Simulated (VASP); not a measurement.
Al2O3, 5 atoms in the cell. The structure is trigonal, space group R3m (No. 160). Conventional cell: a = 2.762 Å, b = 2.762 Å, c = 15.916 Å, α = 90.00°, β = 90.00°, γ = 120.00°. Around Al (site symmetry 3m) lie 6 O at 1.80 to 1.83 Å. Around Al (site symmetry 3m) lie 5 O at 1.59 to 1.80 Å. Around O (site symmetry 3m) lie 3 Al at 1.59 Å. O (site symmetry 3m) has 4 Al at 1.77 to 1.83 Å as nearest neighbours. O (site symmetry 3m) is surrounded by 4 Al at 1.80 Å. Measurements of this composition are mostly on another form, of space group No. 167. The cell isn't the ideal one: strain -0.080 along x and y, -0.080 along z, atoms carried along.

* Program: VASP 6.6.1
* Task: single point
* Functional: LDA
* Potentials or basis: VASP PAW LDA potentials, release 64 (Al, O)
* Cutoff: 520 eV
* k mesh: 9 × 9 × 9
* Occupations: gaussian, width 0.05 eV
* Spin: no spin polarisation
* Dipole correction: no
* Further INCAR settings: ALGO = Normal; EDIFF = 1e-07; NBANDS = 20

Potentials or basis: VASP PAW LDA potentials, release 64 (Al, O).

Launch:

```sh
$ cat potpaw_LDA.64/Al/POTCAR potpaw_LDA.64/O/POTCAR > POTCAR
$ mpirun -np 1 vasp_std > vasp.out
```

Hardware: 1 thread of Intel(R) Xeon(R) Platinum 8488C (Sapphire Rapids) (shared host).

**Question.** Estimate the wall time of this run.

**Answer.** Run time: 3 min on 1 thread of Intel(R) Xeon(R) Platinum 8488C (Sapphire Rapids) (shared host), peak memory 0.22 GiB. Counts: scf iterations 13, k points 85.
